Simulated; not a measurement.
Crystal: ZrO2.

```
CELL_PARAMETERS angstrom
4.86771 0.00000 0.00000
0.00000 4.86771 0.00000
0.00000 0.00000 3.25880
ATOMIC_POSITIONS crystal
Zr 0.50000 0.50000 0.50000
Zr 0.00000 0.00000 0.00000
O 0.30560 0.69440 0.00000
O 0.80560 0.80560 0.50000
O 0.19440 0.19440 0.50000
O 0.69440 0.30560 0.00000
```

Measurements of this composition are mostly on another form, of space group No. 14.

Base run:

| Quantity | Value |
| --- | --- |
| Program | unnamed code |
| Functional | PBEsol |
| Potentials or basis | built-in PAW |
| Cutoff | 420 eV (not typed: the program's choice for these potentials) |
| k mesh | 5 × 5 × 6 |
| Occupations | fermi-dirac, width 0.05 eV |
| Spin | no spin polarisation |
| Hubbard terms | Zr d U = 3 eV |

Its results: band gap on the k mesh 4.00 eV, direct; pressure 0.3 GPa; largest force 0.082 eV/Å.

The run is repeated on the same cell with these changes: hubbard terms from Zr d U = 3 eV to Zr d U = 8 eV. What comes out?

Band gap on the k mesh 4.70 eV, direct; pressure 6.7 GPa; largest force 0.091 eV/Å.

Caveats: odd divisions of the mesh miss points on the zone boundary, where band edges often lie, so the gap on the mesh can be too wide; the PAW data sets come from PBE, with cores solved anew for the run's functional, which leaves a small shift of forces and pressure.

A k mesh can miss the band edges.

Timing: of two timed runs behind this (inputs of 6 atoms), the shorter took 5.1 s of wall time and the longer 5.8 s, on 2 threads of Arm Neoverse V2. Launch command: `dft run input.yaml --threads 2 --pin off --max-ram 5632MiB --backend cpu --events-out ev --progress --plain --runs-dir out`. The hosts were shared with other jobs. The program was a development build.
